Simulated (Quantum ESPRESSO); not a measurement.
The system is HgF2.

```
CELL_PARAMETERS angstrom
0.00000 2.77000 2.77000
2.77000 0.00000 2.77000
2.77000 2.77000 0.00000
ATOMIC_POSITIONS crystal
Hg 0.00000 0.00000 0.00000
F 0.75000 0.75000 0.75000
F 0.25000 0.25000 0.25000
```

- Program: Quantum ESPRESSO 7.5
- Task: single point
- Functional: PBE
- Potentials or basis: SSSP 1.3 efficiency PBE
- Cutoff: 816 eV
- Density cutoff: 5987 eV
- k mesh: 8 × 8 × 8
- Occupations: fermi-dirac, width 0.05 eV
- Spin: no spin polarisation

On this cell: pressure 5.2 GPa; largest force zero by symmetry; band gap on the k mesh 0.92 eV, direct.

The same run follows on a disturbed copy (atoms moved at random, drawn with an rms of 0.05 Å):

```xyz
3
Lattice="0.0000 2.7700 2.7700 2.7700 0.0000 2.7700 2.7700 2.7700 0.0000" Properties=species:S:1:pos:R:3 pbc="T T T"
Hg    0.0065   -0.0483   -0.0473
F     4.1433    4.1625    4.1658
F     1.3875    1.3830    1.4226
```

Problem. What changes?

Solution. The energy moves by +6.3 meV/atom; pressure 5.5 GPa; largest force 0.406 eV/Å; band gap on the k mesh 0.90 eV, direct.

Forces in eV/Å, atoms in the order of the input:
```
Hg  -0.061  0.235  0.326
F    0.022 -0.129 -0.099
F    0.039 -0.107 -0.226
```

Stress tensor (GPa, compression positive):
```
 5.65 -0.15 -0.04
-0.15  5.53  0.22
-0.04  0.22  5.44
```

Caveats: spin-orbit coupling is left out, which moves the levels of the heavy elements.

Of two timed runs behind this (PBE single point; inputs of 3 atoms), the shorter took 32 s of wall time and the longer 4.9 min, on one thread of Arm Neoverse V1. Launch command: `OMP_NUM_THREADS=1 pw.x -in pw.in > pw.out`. The hosts were shared with other jobs, which can slow a run.
